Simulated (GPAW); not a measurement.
Crystal: Cr2C.

```
CELL_PARAMETERS angstrom
2.81554 0.00000 0.00000
-1.40777 2.43833 0.00000
0.00000 0.00000 4.23092
ATOMIC_POSITIONS crystal
Cr 0.33333 0.66667 0.75329
Cr 0.66667 0.33333 0.24671
C 0.00000 0.00000 0.50000
```

The cell comes from a database or a generator and needn't be the stable form of this composition.

Base run:

* Program: GPAW 26.7.0
* Functional: PBEsol
* Potentials or basis: PAW data sets generated in the run's folder for this functional
* Cutoff: 800 eV
* Basis: pw
* k mesh: 8 × 8 × 5
* Occupations: fermi-dirac, width 0.05 eV
* Spin: collinear spin, ferromagnetic start
* Starting moments: [3.0, 3.0, 0.0] μB
* Hubbard terms: Cr d U = 6 eV

Its results: pressure 89.0 GPa; net moment 7.33 μB per cell; site moments Cr +3.54; C -0.32 μB; largest force 1.321 eV/Å.

Q: The run is repeated on the same cell with these changes: hubbard terms from Cr d U = 6 eV to Cr d U = 8 eV. What comes out?

A: Pressure 98.4 GPa; net moment 7.67 μB per cell; site moments Cr +3.73; C -0.38 μB; largest force 1.779 eV/Å.

Caveats: the pressure on the cell as given is tens of GPa; the U is typed as a test and isn't derived for this compound; forces of over 1 eV/Å show positions far from the minimum, so gaps and moduli don't describe the material at rest.

Cost: two timed runs behind this (PBEsol+U band structure; inputs of 3 atoms) took 1.7 min of wall time each, on one thread of Arm Neoverse V2. The hosts were shared, so the times are rough.
